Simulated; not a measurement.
The system is EuTiO3.

```
Eu Ti O
1.0
     3.90500    0.00000    0.00000
     0.00000    3.90500    0.00000
     0.00000    0.00000    3.90500
Eu Ti O
1 1 3
Direct
  0.00000 0.00000 0.00000
  0.50000 0.50000 0.50000
  0.50000 0.00000 0.50000
  0.00000 0.50000 0.50000
  0.50000 0.50000 0.00000
```

Base run:

```yaml
Program: an electronic-structure code
Functional: PBEsol
Potentials_or_basis: all-electron LAPW, scalar-relativistic
Cutoff: 377 eV
Density_cutoff: 1508 eV
Basis_error_allowed: 0.002 eV/atom
k_mesh: 7 × 7 × 7
Occupations: fermi-dirac, width 0.05 eV
Spin: collinear spin, ferromagnetic start
Starting_moments: "[7.0, 1.0, 0.0, 0.0, 0.0] μB"
```

Its results: pressure -3.9 GPa; net moment 6.86 μB per cell; site moments Eu +6.63; Ti +0.08; O -0.02 μB.

The run is repeated on the same cell with these changes: functional from PBEsol to LDA. What comes out?

Pressure -9.4 GPa; net moment 6.85 μB per cell; site moments Eu +6.62; Ti +0.08; O -0.01 μB.

LDA binds more tightly than PBEsol, so the same cell stands under less pressure.

Caveats: an open f shell can end in a state above the lowest; a cell with one magnetic atom can't hold antiferromagnetic order, which such compounds often take.

Not every run made on this cell is shown here.

Wall-clock times with 5 atoms in the input: LDA band structure, 97 s; PBEsol band structure, 1.7 min. They ran on 4 threads of Intel Xeon at 2.5 GHz (Skylake/Cascade Lake). The times give a sense of scale, and aren't a controlled comparison. The hosts were shared, and the program was a development build.
